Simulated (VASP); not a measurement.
# EuS (Fm-3m) in VASP: further runs

The runs below take EuS through single point, relaxation of cell and atoms, with PBEsol.

All numbers are computed with VASP 6.6.1; they aren't measurements. Logs are shortened: lines on timing, memory, paths and dates and some standing lists are left out, and cuts for length are marked.

## 1. The cell of the first run

Symmetry: Fm-3m, No. 225, cubic system. The conventional cell has a = 5.732 Å, b = 5.732 Å, c = 5.732 Å, α = 90.00°, β = 90.00°, γ = 90.00°. Within 3.8 Å of Eu (site symmetry m-3m) lie 6 S at 2.87 Å. S (site symmetry m-3m) has 6 Eu at 2.87 Å within 3.8 Å.

## 2. Single point, PBEsol, collinear spin, ferromagnetic start

File INCAR:

```
PREC = Accurate ; ENCUT = 600
EDIFF = 1E-6 ; ISMEAR = 0
SIGMA = 0.02 ; LREAL = F
LASPH = T ; NELM = 200
ALGO = Normal ; ISIF = 2
LWAVE = F ; LCHARG = F
ISPIN = 2 ; MAGMOM = 7 0
LORBIT = 11 ; LMAXMIX = 6
GGA = PS ; NBANDS = 22
GGA_COMPAT = F
```

File KPOINTS:

```
regular mesh
0
Gamma
  8 8 8
```

File POSCAR:

```
EuS
1.0
    0.0000000000      2.8659781079      2.8659781079
    2.8659781079      0.0000000000      2.8659781079
    2.8659781079      2.8659781079      0.0000000000
Eu S
1 1
Direct
    0.0000000000      0.0000000000      0.0000000000
    0.5000000000      0.5000000000      0.5000000000
```

Potentials or basis: VASP PAW PBE potentials, release 64 (Eu, S).

On the command line:

```console
cat potpaw_PBE.64/Eu/POTCAR potpaw_PBE.64/S/POTCAR > POTCAR
mpirun -np 1 vasp_std > vasp.out
```

OUTCAR:

```text
PREC = Accurate
   ENCUT = 600
   EDIFF = 1E-6
   ISMEAR = 0
   LREAL = F
   LASPH = T
   NELM = 200
   ISIF = 2
   ISPIN = 2
   LORBIT = 11
   GGA = PS

 ion  position               nearest neighbor table
   1  0.000  0.000  0.000-   2 2.87   2 2.87   2 2.87   2 2.87   2 2.87   2 2.87
   2  0.500  0.500  0.500-   1 2.87   1 2.87   1 2.87   1 2.87   1 2.87   1 2.87

  LATTYP: Found a face centered cubic cell.
 ALAT       =     5.7319562158

  Lattice vectors:

 A1 = (   0.0000000000,   2.8659781079,   2.8659781079)
 A2 = (   2.8659781079,   0.0000000000,   2.8659781079)
 A3 = (   2.8659781079,   2.8659781079,   0.0000000000)

Analysis of symmetry for initial positions (statically):
=====================================================================
 Subroutine PRICEL returns:
 Original cell was already a primitive cell.

 Routine SETGRP: Setting up the symmetry group for a
 face centered cubic supercell.

 Subroutine GETGRP returns: Found 48 space group operations
 (whereof 48 operations were pure point group operations)
 out of a pool of 48 trial point group operations.

The static configuration has the point symmetry O_h .

Analysis of symmetry for dynamics (positions and initial velocities):
=====================================================================
 Subroutine PRICEL returns:
 Original cell was already a primitive cell.

 Routine SETGRP: Setting up the symmetry group for a
 face centered cubic supercell.

 Subroutine GETGRP returns: Found 48 space group operations
 (whereof 48 operations were pure point group operations)
 out of a pool of 48 trial point group operations.

The dynamic configuration has the point symmetry O_h .

Analysis of structural, dynamic, and magnetic symmetry:
=====================================================================
 Subroutine PRICEL returns:
 Original cell was already a primitive cell.

 Routine SETGRP: Setting up the symmetry group for a
 face centered cubic supercell.

 Subroutine GETGRP returns: Found 48 space group operations
 (whereof 48 operations were pure point group operations)
 out of a pool of 48 trial point group operations.

The overall configuration has the point symmetry O_h .

 Subroutine INISYM returns: Found 48 space group operations
 (whereof 48 operations are pure point group operations),
 and found     1 'primitive' translations

----------------------------------------------------------------------------------------

                                     Primitive cell

  volume of cell :      47.0813

  direct lattice vectors                    reciprocal lattice vectors
     0.000000000  2.865978108  2.865978108    -0.174460509  0.174460509  0.174460509
     2.865978108  0.000000000  2.865978108     0.174460509 -0.174460509  0.174460509
     2.865978108  2.865978108  0.000000000     0.174460509  0.174460509 -0.174460509

  length of vectors
     4.053105110  4.053105110  4.053105110     0.302174466  0.302174466  0.302174466

  position of ions in fractional coordinates (direct lattice)
     0.000000000  0.000000000  0.000000000
     0.500000000  0.500000000  0.500000000

  ion indices of the primitive-cell ions
   primitive index   ion index
                 1           1
                 2           2

----------------------------------------------------------------------------------------

 KPOINTS: regular mesh

Automatic generation of k-mesh.
 Grid dimensions read from file:
 generate k-points for:    8    8    8

 Generating k-lattice:

  Cartesian coordinates                     Fractional coordinates (reciprocal lattice)
    -0.021807564  0.021807564  0.021807564     0.125000000  0.000000000  0.000000000
     0.021807564 -0.021807564  0.021807564     0.000000000  0.125000000  0.000000000
     0.021807564  0.021807564 -0.021807564     0.000000000  0.000000000  0.125000000

  Length of vectors
     0.037771808  0.037771808  0.037771808

  Shift w.r.t. Gamma in fractional coordinates (k-lattice)
     0.000000000  0.000000000  0.000000000

 Subroutine IBZKPT returns following result:
 ===========================================

 Found     29 irreducible k-points:

 Following reciprocal coordinates:
            Coordinates               Weight
  0.000000  0.000000  0.000000      1.000000
  0.125000  0.000000  0.000000      8.000000
  0.250000  0.000000  0.000000      8.000000
  0.375000  0.000000  0.000000      8.000000
  0.500000  0.000000  0.000000      4.000000
  0.125000  0.125000  0.000000      6.000000
[... 16 lines left out ...]
  0.500000  0.250000  0.125000     48.000000
 -0.375000  0.250000  0.125000     24.000000
 [... further k-points ...]
   k-points           NKPTS =     29   k-points in BZ     NKDIM =     29   number of bands    NBANDS=     22
   number of dos      NEDOS =    301   number of ions     NIONS =      2
   total plane-waves  NPLWV =  32768
   dimension x,y,z NGX =    32 NGY =   32 NGZ =   32
   dimension x,y,z NGXF=    64 NGYF=   64 NGZF=   64
   ions per type =               1   1
   NGX,Y,Z   is equivalent  to a cutoff of  13.13, 13.13, 13.13 a.u.
   NGXF,Y,Z  is equivalent  to a cutoff of  26.25, 26.25, 26.25 a.u.
 SYSTEM =  unknown system
   PREC   = accura    normal or accurate (medium, high low for compatibility)
   ISTART =      0    job   : 0-new  1-cont  2-samecut
   ICHARG =      2    charge: 1-file 2-atom 10-const
   ISPIN  =      2    spin polarized calculation?
   LNONCOLLINEAR =      F non collinear calculations
   LSORBIT =      F    spin-orbit coupling
   LASPH  =      T    aspherical Exc in radial PAW
   ENCUT  =  600.0 eV  44.10 Ry    6.64 a.u.   8.10  8.10  8.10*2*pi/ulx,y,z
   NELM   =    200;   NELMIN=  2; NELMDL= -5     # of ELM steps
   EDIFF  = 0.1E-05   stopping-criterion for ELM
   LREAL  =      F    real-space projection
   EDIFFG = 0.1E-04   stopping-criterion for IOM
   NSW    =      0    number of steps for IOM
   IBRION =     -1    ionic relax: 0-MD 1-quasi-New 2-CG
   NFREE  =      0    steps in history (QN), initial steepest desc. (CG)
   ISIF   =      2    stress and relaxation
   ISYM   =      2    0-nonsym 1-usesym 2-fastsym
   POTIM  = 0.5000    time-step for ionic-motion
   TEBEG  =    0.0;   TEEND  =   0.0 temperature during run
   PSTRESS=    0.0 pullay stress
   NELECT =      23.0000    total number of electrons
   NUPDOWN=      -1.0000    fix difference up-down
   EMIN   =  10.00;   EMAX   =-10.00  energy-range for DOS
   EFERMI =   0.00;   METHOD = LEGACY
   ISMEAR =     0;   SIGMA  =   0.02  broadening in eV -4-tet -1-fermi 0-gaus
   EFERMI_NEDOS =   21; number of points for ismear=-14 and -15
   IALGO  =     38    algorithm
   IMIX   =      4    mixing-type and parameters
     AMIX     =   0.40;   BMIX     =  1.00
     AMIX_MAG =   1.60;   BMIX_MAG =  1.00
  volume/ion in A,a.u.               =      23.54       158.86
  Fermi-wavevector in a.u.,A,eV,Ry     =   1.289341  2.436502 22.618340  1.662401
  Thomas-Fermi vector in A             =   2.421240
   LORBIT       =     11    0 simple, 1 ext, 2 COOP (PROOUT), +10 PAW based schemes
   GGA     = PS    functional components
   LHFCALC =     F    Hartree Fock is set to
   AEXX    =    0.0000 exact exchange contribution
   IVDW    =     0    specifies the selected vdW correction
   LEPSILON=     F    determine dielectric tensor
   LRPA    =     F    only Hartree local field effects (RPA)
 spin polarized calculation
 Gauss-broadening in eV      SIGMA  =   0.02
  energy-cutoff  :      600.00
  volume of cell :       47.08
 maximum number of plane-waves:      1591
   NGX = 17   NGY = 17   NGZ = 17

 number of electron      23.0000005 magnetization       6.9335339

 Free energy of the ion-electron system (eV)
  ---------------------------------------------------
  ext. energy  EPLUGINS =         0.00000000
  ---------------------------------------------------
  free energy    TOTEN  =       -20.58946267 eV

  energy without entropy =      -20.58871889  energy(sigma->0) =      -20.58909078

 E-fermi :   4.8005     XC(G=0): -10.3979

 val. band max:        4.7994206976   @ k =   0.5000   0.5000   0.0000
 cond. band min:       4.8068375305   @ k =   0.5000   0.3750   0.0000
 fundamental gap:      0.0074168329
 Fermi energy:         4.8004777539

 spin component 1

 k-point     1 :       0.0000    0.0000    0.0000
  band No.  band energies     occupation
      1     -36.5119      1.00000
      2     -15.1782      1.00000
      3     -15.1782      1.00000
      4     -15.1782      1.00000
      5      -8.8975      1.00000
      6       2.0340      1.00000
[... 14 lines left out ...]
     21       6.7474      0.00000
     22      12.4092      0.00000
[... 552 lines left out ...]
  band No.  band energies     occupation
      1     -36.4845      1.00000
      2     -15.6078      1.00000
      3     -15.3265      1.00000
      4     -15.2556      1.00000
      5      -7.9296      1.00000
      6      -0.3123      1.00000
[... 14 lines left out ...]
     21      11.6129      0.00000
     22      13.1358      0.00000

 [... further k-points ...]

 spin component 2

 k-point     1 :       0.0000    0.0000    0.0000
  band No.  band energies     occupation
      1     -33.4927      1.00000
      2     -12.9445      1.00000
      3     -12.9445      1.00000
      4     -12.9445      1.00000
      5      -8.8546      1.00000
      6       2.2711      1.00000
[... 14 lines left out ...]
     21       9.5167      0.00000
     22      13.6292      0.00000
[... 552 lines left out ...]
  band No.  band energies     occupation
      1     -33.4554      1.00000
      2     -13.5790      1.00000
      3     -13.1371      1.00000
      4     -13.0436      1.00000
      5      -7.7885      1.00000
      6      -0.0130      1.00000
[... 14 lines left out ...]
     21      12.6337      0.00000
     22      13.9528      0.00000

 [... further k-points ...]
[... 5 lines left out ...]
  --------------------------------------------------------------------------------------
  -------------------------------------------------------------------------------------
  Total       -0.1005684     -0.1005684     -0.1005684     -0.0000000      0.0000000      0.0000000
  in kB       -3.4223436     -3.4223436     -3.4223436     -0.0000000      0.0000000      0.0000000
  external PRESSURE =      -3.4223436 kB  Pullay stress =       0.0000000 kB

 VOLUME and BASIS-vectors are now :
 -----------------------------------------------------------------------------
  energy-cutoff  :      600.00
  volume of cell :       47.08
      direct lattice vectors                 reciprocal lattice vectors
     0.000000000  2.865978108  2.865978108    -0.174460509  0.174460509  0.174460509
     2.865978108  0.000000000  2.865978108     0.174460509 -0.174460509  0.174460509
     2.865978108  2.865978108  0.000000000     0.174460509  0.174460509 -0.174460509

 POSITION                                       TOTAL-FORCE (eV/Angst)
 -----------------------------------------------------------------------------------
      0.00000      0.00000      0.00000        -0.000000      0.000000      0.000000
      2.86598      2.86598      2.86598         0.000000     -0.000000     -0.000000
 -----------------------------------------------------------------------------------
    total drift:                                0.000000     -0.000000     -0.000000

  FREE ENERGIE OF THE ION-ELECTRON SYSTEM (eV)
  ---------------------------------------------------
  free  energy   TOTEN  =       -20.5894626748 eV

  energy  without entropy=      -20.5887188933  energy(sigma->0) =      -20.58909078

 total charge

# of ion       s       p       d       f       tot
--------------------------------------------------
    1        2.029   5.729   0.397   6.587  14.742
    2        1.313   2.435   0.000   0.000   3.748
--------------------------------------------------
tot          3.341   8.164   0.397   6.587  18.490

 magnetization (x)

# of ion       s       p       d       f       tot
--------------------------------------------------
    1       -0.011  -0.098   0.111   6.543   6.545
    2       -0.008  -0.071   0.000   0.000  -0.079
--------------------------------------------------
tot         -0.020  -0.168   0.111   6.543   6.466
```

Run time: 36 s. Hardware: 1 thread of Intel Xeon 6975P-C (Granite Rapids), shared host; peak memory 0.24 GiB.

What came out:

```yaml
Free_energy: -20.5895 eV
Pressure: -0.3 GPa
Net_moment: 6.93 μB per cell
Site_moments: Eu +6.54; S -0.08 μB
Valence_electrons_inside_the_program's_atomic_spheres: Eu 14.74; S 3.75
```

Levels at points of the mesh, in eV from the Fermi level:
Spin up:
| k point | band 12 | band 13 | band 14 | band 15 | band 16 | band 17 | band 18 | band 19 |
| --- | --- | --- | --- | --- | --- | --- | --- | --- |
| (0.00, 0.00, 0.00) | -0.23 | 0.20 | 0.20 | 0.20 | 0.96 | 0.96 | 0.96 | 1.43 |
| (0.50, 0.00, 0.00) | -0.29 | -0.29 | -0.24 | -0.22 | 3.26 | 3.61 | 3.99 | 3.99 |
| (0.50, 0.50, 0.00) | -0.31 | -0.31 | -0.25 | 0.00 | 0.00 | 3.26 | 3.86 | 5.17 |
Spin down:
```
           k point  band 6  band 7  band 8  band 9  band 10  band 11
(0.00, 0.00, 0.00)   -2.53   -2.53   -2.53    1.74     1.74     1.74
(0.50, 0.00, 0.00)   -5.44   -3.92   -3.92    2.88     3.96     3.96
(0.50, 0.50, 0.00)   -3.65   -2.85   -2.85   -0.49     4.13     4.15
```

Caveat: the PAW data sets were made with another functional, which shifts forces and pressure a little; spin-orbit coupling is left out, which moves the levels of the heavy elements; a cell with one magnetic atom can't hold antiferromagnetic order, which such compounds often take; without U or exact exchange the f levels are misplaced, which can shift volumes.

## 3. Relaxation of cell and atoms, PBEsol, collinear spin, ferromagnetic start

This run uses another cell than the first one, of 26.58 Å³/atom, 1.129 times its volume.

File INCAR:

```
ALGO     = Normal         # electronic algorithm
EDIFF    = 1E-7           # SCF threshold, eV
EDIFFG   = -0.005         # ionic threshold
ENCUT    = 600            # plane-wave cutoff, eV
GGA      = PS             # functional
GGA_COMPAT= False        
IBRION   = 2              # ionic algorithm
ISIF     = 3              # what is computed and relaxed
ISMEAR   = 0              # smearing method
ISPIN    = 2              # spin polarisation
LASPH    = True           # aspherical terms in the spheres
LCHARG   = False          # write CHGCAR
LMAXMIX  = 6              # l up to which the mixer works
LORBIT   = 11             # projections on sites
LREAL    = False          # projectors in reciprocal space
LWAVE    = False          # write WAVECAR
MAGMOM   = 7 0            # initial moments
NELM     = 200            # most SCF steps
NELMIN   = 4            
NSW      = 80             # ionic steps
PREC     = Accurate       # precision mode
SIGMA    = 0.02           # smearing width, eV
```

File KPOINTS:

```
k-points
0
Gamma
  8 8 8
```

File POSCAR:

```
EuS
1.0
    0.0000000000      2.9845000000      2.9845000000
    2.9845000000      0.0000000000      2.9845000000
    2.9845000000      2.9845000000      0.0000000000
Eu S
1 1
Direct
    0.0000000000      0.0000000000      0.0000000000
    0.5000000000      0.5000000000      0.5000000000
```

Potentials or basis: VASP PAW PBE potentials, release 64 (Eu, S).

On the command line:

```console
cat potpaw_PBE.64/Eu/POTCAR potpaw_PBE.64/S/POTCAR > POTCAR
mpirun -np 1 vasp_std > vasp.out
```

It took 3.8 min on 1 thread of Intel Xeon 6975P-C (Granite Rapids), shared host; peak memory 0.29 GiB.

The run converged. Its results:

- Free energy: -20.5912 eV
- Relaxed volume: 23.40 Å³/atom
- Relaxed cell: a = 4.045 Å, b = 4.045 Å, c = 4.045 Å, α = 60.00°, β = 60.00°, γ = 60.00°
- Space group after relaxing (to 0.05 Å): Fm-3m (No. 225)
- Energy gained by relaxing: 65.5 meV/atom
- Ionic steps: 4
- Pressure after relaxing: 0.0 GPa
- Net moment: -6.91 μB per cell
- Site moments: Eu -6.54; S +0.08 μB
- Valence electrons inside the program's atomic spheres: Eu 14.74; S 3.75

The path:
```csv
step,energy change (eV),largest force (eV/Å),pressure (GPa),volume (Å³)
1,0.0000,0.0000,-5.87,53.17
2,-0.1291,0.0000,0.85,46.01
3,-0.1309,0.0000,0.05,46.68
4,-0.1309,0.0000,0.00,46.80
```

Final structure:
```yaml
crystal:
  lattice:
    - [0.00000, 2.86026, 2.86026]
    - [2.86026, 0.00000, 2.86026]
    - [2.86026, 2.86026, 0.00000]
  atoms:
    - { symbol: Eu, position: [0.00000, 0.00000, 0.00000] }
    - { symbol: S, position: [0.50000, 0.50000, 0.50000] }
```

Levels at points of the mesh, in eV from the Fermi level:
Spin up:
```
           k point  band 6  band 7  band 8  band 9  band 10  band 11
(0.00, 0.00, 0.00)   -2.51   -2.51   -2.51    1.74     1.74     1.74
(0.50, 0.00, 0.00)   -5.44   -3.92   -3.92    2.89     3.96     3.96
(0.50, 0.50, 0.00)   -3.63   -2.84   -2.84   -0.50     4.14     4.15
```
Spin down:
```tsv
k point	band 11	band 12	band 13	band 14	band 15	band 16	band 17	band 18	band 19
(0.00, 0.00, 0.00)	-0.23	-0.23	0.21	0.21	0.21	0.97	0.97	0.97	1.49
(0.50, 0.00, 0.00)	-0.40	-0.29	-0.29	-0.24	-0.23	3.30	3.65	4.03	4.03
(0.50, 0.50, 0.00)	-0.34	-0.31	-0.31	-0.25	0.00	0.00	3.29	3.91	5.22
```

Caveat: the PAW data sets were made with another functional, which shifts forces and pressure a little; spin-orbit coupling is left out, which moves the levels of the heavy elements; the volume moved by -12 % from the deposited cell, more than functionals usually miss; a cell with one magnetic atom can't hold antiferromagnetic order, which such compounds often take; without U or exact exchange the f levels are misplaced, which can shift volumes. With open d or f shells a metallic result of PBEsol can be an artefact of self-interaction; +U or a hybrid may open a gap.
